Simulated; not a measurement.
## LiNbO$_{3}$: a vibration from a frozen displacement

The calculation used DFT r2SCAN, scalar-relativistic, plane waves, PAW. Settings: plane waves to 500 eV, k-mesh 6×6×6 (Γ-centred), Gaussian smearing 0.05 eV. No spin polarisation. Energies are free energies at this smearing, counted from the undisturbed cell; pressure is positive in compression.

Zero of the scan (relaxed at this level; this form isn't the usual structure):

```
CELL_PARAMETERS angstrom
2.59239 1.49672 4.56282
-2.59239 1.49672 4.56282
0.00000 -2.99343 4.56282
ATOMIC_POSITIONS crystal
Li 0.25000 0.25000 0.25000
Li 0.75000 0.75000 0.75000
Nb 0.00000 0.00000 0.00000
Nb 0.50000 0.50000 0.50000
O 0.12848 0.37152 0.75000
O 0.75000 0.12848 0.37152
O 0.37152 0.75000 0.12848
O 0.87152 0.62848 0.25000
O 0.25000 0.87152 0.62848
O 0.62848 0.25000 0.87152
```

Every Li atom is moved by x along the Cartesian unit vector (-0.225, 0.534, -0.815); the cell and all other atoms stay fixed. The cell's volume is 106.22 Å³; the moved atoms weigh 13.880 u together and the others 281.807 u. Some rows repeat others by symmetry and weren't run.

| x (Å) | ΔE (meV/cell) | total force on the moved atoms along the move (eV/Å) | pressure (GPa) |
| --- | --- | --- | --- |
| -0.5000 | 327.72 | 1.2859 | 1.0239 |
| -0.4375 | 252.26 | 1.1298 | 0.7860 |
| -0.3750 | 186.46 | 0.9761 | 0.5799 |
| -0.3125 | 130.28 | 0.8214 | 0.4049 |
| -0.2500 | 83.85 | 0.6638 | 0.2610 |
| -0.1875 | 47.39 | 0.5022 | 0.1485 |
| -0.1250 | 21.15 | 0.3372 | 0.0676 |
| -0.0625 | 5.30 | 0.1695 | 0.0189 |
| 0.0000 | 0.00 | 0.0000 | 0.0028 |
| 0.0625 | 5.30 | -0.1695 | 0.0189 |
| 0.1250 | 21.15 | -0.3372 | 0.0676 |
| 0.1875 | 47.39 | -0.5022 | 0.1485 |
| 0.2500 | 83.85 | -0.6638 | 0.2610 |
| 0.3125 | 130.28 | -0.8214 | 0.4049 |
| 0.3750 | 186.46 | -0.9761 | 0.5799 |
| 0.4375 | 252.26 | -1.1298 | 0.7860 |
| 0.5000 | 327.72 | -1.2859 | 1.0239 |

What frequency belongs to this motion?

The force constant is k = −dF/dx = 2.712 eV/Å², from the parabola through x = -0.0625, 0 and 0.0625. In every cell the moved atoms swing against the rest, so the mass is μ = m₁m₂/(m₁ + m₂) = 13.228 u, and ν̃ = 521.5 cm⁻¹ × √(|k|/μ) = 236 cm⁻¹. The pattern needn't be a normal mode: ν̃² is then a weighted mean of the squared nonzero frequencies at the zone centre of this cell, taken without macroscopic field, so it lies between the lowest and the highest of them.

How far does the harmonic law reach?

At x = -0.500 Å, kx²/2 = 338.98 meV against the computed 327.72 meV (-3.3 %): the well is still close to harmonic there.

The pressure changes with x². What does that say about the frequency under compression?

With E = k(V)x²/2, k ∝ V^(−2γ) and x scaling with the cell as V^(1/3), P − P0 = −∂E/∂V = (2γ − 2/3) ΔE/V. At x = 0.1250 Å, V(P − P0) = 106.22 × 0.06481 / 160.2 eV = 42.97 meV and ΔE = 21.15 meV, so γ = 1/3 + V(P − P0)/(2ΔE) = 1.35. This is the Grüneisen parameter of the motion under uniform scaling of the cell: shrinking the cell evenly by 1 % in volume raises the frequency by about 1.35 %.

The restoring force shows that lithium alone, moved along this oblique line, sits in a single well centred in its oxygen triangle. This doesn't contradict the well-known ferroelectric instability of centrosymmetric LiNbO₃. The soft direction is the polar axis, along which Li leaves the triangle, while the in-plane part of the move pushes it against close oxygen neighbours and probably supplies much of the stiffness. The ferroelectric distortion also needs Nb and O to shift cooperatively, helped by Nb 4d–O 2p hybridisation, and here that response is frozen out. A real frequency of 236 cm⁻¹ can therefore coexist with an imaginary polar mode.

The slight softening at large amplitude suggests that the in-plane confinement loosens as Li moves out of the oxygen plane. The positive Grüneisen parameter fits short-range Li–O repulsion that steepens as the contacts shorten. It describes this mixed motion, however, and doesn't tell how pressure would shift the ferroelectric instability itself.

Cost: 9 of the runs behind this (r2SCAN single point; inputs of 10 atoms) took 6 to 41 s of wall time each (median 31 s), on 2 threads of Intel Xeon Platinum 8488C (Sapphire Rapids). Launch command: `dft run input.yaml --threads 2 --pin off --max-ram 5120MiB --backend cpu --events-out ev --progress --plain --runs-dir out`. The hosts were shared, so the times are rough. The program was a development build.
